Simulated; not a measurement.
**BaTe: the effect of functional**

The system is BaTe.

```xyz
2
Lattice="0.0000 3.4549 3.4549 3.4549 0.0000 3.4549 3.4549 3.4549 0.0000" Properties=species:S:1:pos:R:3 pbc="T T T"
Ba    0.0000    0.0000    0.0000
Te    3.4549    3.4549    3.4549
```

The cell isn't the ideal one: volume scaled by 1.04.

Alike in all runs:

| Item | Value |
| --- | --- |
| Program | unnamed code |
| Task | single point |
| Potentials or basis | all-electron LAPW, scalar-relativistic |
| Basis error allowed | 0.001 eV/atom |
| k mesh | 7 × 7 × 7 |
| Occupations | fermi-dirac, width 0.05 eV |
| Spin | no spin polarisation |

```tsv
functional	cutoff	gap on the mesh (eV)	pressure (GPa)
LDA	131 eV (chosen from the basis error)	?	?
PBEsol	132 eV (chosen from the basis error)	1.48	0.5
r2SCAN	131 eV (chosen from the basis error)	1.92	2.3
```

Question: What does the run with functional LDA give?

Answer: gap on the mesh 1.45 eV; pressure -0.6 GPa.

Caveats: spin-orbit coupling is left out, which moves the levels of the heavy elements; an odd mesh through Γ misses points on the zone boundary, where band edges often lie.

Runs at the PBE level aren't shown here.

Wall-clock times with 2 atoms in the input: LDA single point, 3 s; PBEsol single point, 4.6 s; r2SCAN single point, 5.5 s. They ran on one thread of Intel Xeon 6975P-C (Granite Rapids). Each time covers all that its run computed. The hosts were shared with other jobs. The program was a development build.
